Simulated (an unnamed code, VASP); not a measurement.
**MgO2 in VASP and in the unnamed code**

INCAR

```
PREC = Accurate
ENCUT = 400
EDIFF = 1E-6
ISMEAR = -1
SIGMA = 0.05
LREAL = F
LASPH = T
NELM = 100
ALGO = Normal
ISIF = 2
LWAVE = F
LCHARG = F
GGA = PE
```

Contents of KPOINTS:

```
Automatic mesh
0
Gamma
  6 6 6
```

POSCAR

```
MgO2
1.0
    4.8286124700      0.0000000000      0.0000000000
    0.0000000000      4.8286124700      0.0000000000
    0.0000000000      0.0000000000      4.8286124700
Mg O
4 8
Direct
    0.0000000000      0.0000000000      0.0000000000
    0.5000000000      0.0000000000      0.5000000000
    0.5000000000      0.5000000000      0.0000000000
    0.0000000000      0.5000000000      0.5000000000
    0.5894244400      0.9105755600      0.0894244400
    0.9105755600      0.0894244400      0.5894244400
    0.0894244400      0.5894244400      0.9105755600
    0.4105755600      0.4105755600      0.4105755600
    0.5894244400      0.5894244400      0.5894244400
    0.9105755600      0.4105755600      0.0894244400
    0.0894244400      0.9105755600      0.4105755600
    0.4105755600      0.0894244400      0.9105755600
```

KPOINTS_OPT

```
path GXMGRX,MR
20
line-mode
reciprocal
 0.0000000000  0.0000000000  0.0000000000  G
 0.0000000000  0.5000000000  0.0000000000  X

 0.0000000000  0.5000000000  0.0000000000  X
 0.5000000000  0.5000000000  0.0000000000  M

 0.5000000000  0.5000000000  0.0000000000  M
 0.0000000000  0.0000000000  0.0000000000  G

 0.0000000000  0.0000000000  0.0000000000  G
 0.5000000000  0.5000000000  0.5000000000  R

 0.5000000000  0.5000000000  0.5000000000  R
 0.0000000000  0.5000000000  0.0000000000  X

 0.5000000000  0.5000000000  0.0000000000  M
 0.5000000000  0.5000000000  0.5000000000  R
```

Contents of input.yaml:

```yaml
crystal:
  lattice:
    - [4.82861247, 0.0, 0.0]
    - [0.0, 4.82861247, 0.0]
    - [0.0, 0.0, 4.82861247]
  atoms:
    - { symbol: Mg, position: [0.0, 0.0, 0.0] }
    - { symbol: Mg, position: [0.5, 0.0, 0.5] }
    - { symbol: Mg, position: [0.5, 0.5, 0.0] }
    - { symbol: Mg, position: [0.0, 0.5, 0.5] }
    - { symbol: O, position: [0.58942444, 0.91057556, 0.08942444] }
    - { symbol: O, position: [0.91057556, 0.08942444, 0.58942444] }
    - { symbol: O, position: [0.08942444, 0.58942444, 0.91057556] }
    - { symbol: O, position: [0.41057556, 0.41057556, 0.41057556] }
    - { symbol: O, position: [0.58942444, 0.58942444, 0.58942444] }
    - { symbol: O, position: [0.91057556, 0.41057556, 0.08942444] }
    - { symbol: O, position: [0.08942444, 0.91057556, 0.41057556] }
    - { symbol: O, position: [0.41057556, 0.08942444, 0.91057556] }
hamiltonian:
  xc: pbe
  pseudopotentials: { kind: paw }
kpoints:
  mp_grid: { grid: [6, 6, 6] }
  band_path:
    path:
      - [[0.0, 0.0, 0.0], [0.0, 0.5, 0.0], [0.5, 0.5, 0.0], [0.0, 0.0, 0.0], [0.5, 0.5, 0.5], [0.0, 0.5, 0.0]]
      - [[0.5, 0.5, 0.0], [0.5, 0.5, 0.5]]
    npoints: 10
scf:
  occupations: { method: fermi_dirac, width: 0.05 }
  n_extra_bands: 30
output:
  forces: true
  stress: true
  eigenvalues: true
  fatbands: false
```

The cell is a database's computed one.

Alike in both runs: task band structure; functional PBE; k mesh 6 × 6 × 6; occupations fermi-dirac, width 0.05 eV; no spin polarisation.

```csv
,VASP,unnamed code
version,VASP 6.6.1,unnamed code
potentials or method,"VASP PAW PBE potentials, release 64 (Mg, O_s)",unnamed-code PAW
plane-wave cutoff (eV),400,420
valence electrons in the cell,56,88
```

The unnamed code gave:

```
gap on the k mesh at the Fermi level (eV) : 3.98
least direct gap on the mesh (eV)         : 4.11
gap along the band path (eV)              : 3.97
pressure (GPa)                            : 5.6
rms of the force components (eV/Å)        : 0.038
```

Task: Estimate VASP's values.

Result: gap on the k mesh at the Fermi level (eV): 3.90; least direct gap on the mesh (eV): 4.03; gap along the band path (eV): 3.88; pressure (GPa): 6.3; rms of the force components (eV/Å): 0.245.

Atom by atom the forces differ by 0.283 eV/Å (rms over components). One of these differences is far larger than is usual between the two programs; its cause wasn't traced. The two sets of potentials don't hold the same shells in valence.

Caveats: the pressure holds a Pulay correction of +0.9 GPa for the finite cutoff (unnamed code). As with any semilocal functional, this PBE gap is likely too small.

Time and hardware:

- unnamed code: 2 s of wall time on 4 threads of an AMD EPYC 9R45 (Zen 5), started by `dft run input.yaml --threads 4 --pin off --max-ram 11264MiB --backend cpu --events-out ev --progress --plain --runs-dir out`.

Each time is that of a single run on a host shared with other jobs, which can slow it. A run may also have computed things that aren't shown. The unnamed code was a development build.
